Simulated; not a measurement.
Relaxing TiBe12

Method: DFT PBE, scalar-relativistic, plane waves, PAW. Cutoff 420 eV, Γ-centred k mesh, Gaussian smearing, no spin polarisation in the final step.

A relaxed cell is given with its space group left out.

```yaml
crystal:
  lattice:
    - [-3.66537, 3.66537, 2.07172]
    - [3.66537, -3.66537, 2.07172]
    - [3.66537, 3.66537, -2.07172]
  atoms:
    - { symbol: Ti, position: [0.00000, 0.00000, 0.00000] }
    - { symbol: Be, position: [0.00000, 0.00000, 0.50000] }
    - { symbol: Be, position: [0.50000, 0.50000, 0.50000] }
    - { symbol: Be, position: [0.00000, 0.50000, 0.00000] }
    - { symbol: Be, position: [0.50000, 0.00000, 0.00000] }
    - { symbol: Be, position: [0.35124, 0.00000, 0.35124] }
    - { symbol: Be, position: [0.64876, 0.00000, 0.64876] }
    - { symbol: Be, position: [0.00000, 0.64876, 0.64876] }
    - { symbol: Be, position: [0.00000, 0.35124, 0.35124] }
    - { symbol: Be, position: [0.28228, 0.50000, 0.78228] }
    - { symbol: Be, position: [0.71772, 0.50000, 0.21772] }
    - { symbol: Be, position: [0.50000, 0.71772, 0.21772] }
    - { symbol: Be, position: [0.50000, 0.28228, 0.78228] }
```

Formation energies are uncorrected and refer to the elements' standard structures at the same level.

Problem. What space group does it have?

Solution. I4/mmm (No. 139). Conventional cell: a = 7.331 Å, c = 4.143 Å. Ti is coordinated by 12 Be at 2.57–2.62 Å and 8 Be at 2.79 Å; Be on Wyckoff site f (4 atoms of the primitive cell) has 10 Be at 2.07–2.23 Å; around Be on Wyckoff site i (4 atoms of the primitive cell) lie 9 Be at 2.18–2.34 Å, 1 Ti at 2.57 Å and 4 Be at 2.58 Å; Be on Wyckoff site j (4 atoms of the primitive cell) is coordinated by 4 Be at 2.12 Å, 6 Be at 2.26–2.34 Å and 2 Ti at 2.62 Å.

Problem. What is its formation energy per atom?

Solution. -0.14 eV/atom.

Problem. Is it a metal?

Solution. Yes, bands cross the Fermi level on the 10×10×10 mesh.

The final run used a 10×10×10 mesh on its 13-atom cell and 0.10 eV smearing. For metals, differences of a few meV/atom aren't resolved.

Cost: 2 runs of about 2.5 core-minutes in all, on Arm Neoverse V1 (shared hosts).